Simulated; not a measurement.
The calculation used DFT PBE, scalar-relativistic, plane waves, PAW. All cells share a 420 eV cutoff and Γ-centred k meshes spaced at most about 0.3 Å⁻¹ (about 0.25 or finer for metals, 2π included). No spin polarisation.

All energies are static (0 K, no zero-point motion).

Two relaxed structures of TaS₂:

A.

```cif
data_structure
_symmetry_space_group_name_H-M 'P4_2/mnm'
_symmetry_Int_Tables_number 136
_cell_length_a 6.0398
_cell_length_b 6.0398
_cell_length_c 3.3489
_cell_angle_alpha 90.000
_cell_angle_beta 90.000
_cell_angle_gamma 90.000
_cell_volume 122.17
loop_
_atom_site_label
_atom_site_type_symbol
_atom_site_symmetry_multiplicity
_atom_site_Wyckoff_symbol
_atom_site_fract_x
_atom_site_fract_y
_atom_site_fract_z
_atom_site_occupancy
Ta1 Ta 2 a 0.50000 0.50000 0.50000 1
S1 S 4 f 0.79418 0.20582 0.50000 1
```

B.

```cif
data_structure
_symmetry_space_group_name_H-M 'Fmm2'
_symmetry_Int_Tables_number 42
_cell_length_a 3.3406
_cell_length_b 20.5814
_cell_length_c 5.7868
_cell_angle_alpha 90.000
_cell_angle_beta 90.000
_cell_angle_gamma 90.000
_cell_volume 397.86
loop_
_atom_site_label
_atom_site_type_symbol
_atom_site_symmetry_multiplicity
_atom_site_Wyckoff_symbol
_atom_site_fract_x
_atom_site_fract_y
_atom_site_fract_z
_atom_site_occupancy
Ta1 Ta 4 a 0.50000 0.00000 0.42572 1
S1 S 8 c 0.00000 0.07594 0.25914 1
```

**Question.** Which is lower in energy, and by how much?

**Answer.** B is lower, by 168 meV/atom. A has the rutile type, space group P4_2/mnm (No. 136), 20.4 Å³/atom and no gap on its mesh; B has space group Fmm2 (No. 42), 33.2 Å³/atom and no gap. Counting S atoms around Ta (those within 1.25 times the shortest such distance or 1.15 times the sum of covalent radii), A and B both have Ta 6. Origin: A, invented; B, reached from a cell as deposited in COD.

No dispersion correction is applied, so the spacing and binding between layers, chains or molecules are poorly described (Fmm2), and this can change margins and order among such cells. These runs have no spin–orbit coupling, which can matter for Ta. In Fmm2 an odd number of electrons in the primitive cell allows no gap without spin; a larger cell or a magnetic state could open one. A magnetic state wasn't ruled out in cells without spin, among them Fmm2. Cells relaxed within their symmetry can be saddle points.
